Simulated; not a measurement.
**Two states of NiCl2**

```
Ni Cl
1.0
     0.00000    2.00639   11.57386
     3.47515    0.00000    0.00000
     0.00000   -2.00638    5.78693
Ni Cl
2 4
Cartesian
  0.0000 0.0000 0.0000
  1.7376 1.0032 5.7869
  0.0000 0.0000 4.4287
  1.7376 1.0032 10.2157
  1.7376 -1.0032 7.1451
  0.0000 0.0000 12.9321
```

Level: LDA, with U_eff = 5.34 eV on Ni d (all-electron-ortho-atomic projectors); 420 eV; 3×5×6 Γ-centred mesh; fermi-dirac occupations (width 0.067 eV); the program, fixed geometry.

State A: Ni1 up, Ni2 up (collinear spin). State B: Ni1 up, Ni2 down (collinear spin).

Problem. Compare the two self-consistent states.

Solution. State A is lower by 4.6 meV an atom at zero smearing.

```
state  free energy (meV/atom)  largest moment in a small sphere (μB)  net moment (μB/cell)  gap on mesh (eV)  pressure (GPa)  largest force (eV/Å)
    A                     0.0                                   1.59                  4.00              2.16            -5.3                  0.68
    B                     4.6                                   1.59                  0.00              2.19            -5.2                  0.67
```

Origin: a database entry at a rescaled volume. Caveats: an odd or shifted mesh can miss the band edges, so this level's true gap may be smaller; gaps of Fe, Co and Ni magnets come out low on these datasets.

Timing: of two timed runs behind this (inputs of 6 atoms), the shorter took 72 s of wall time and the longer 84 s, on one thread (processor not recorded). The program was a development build.
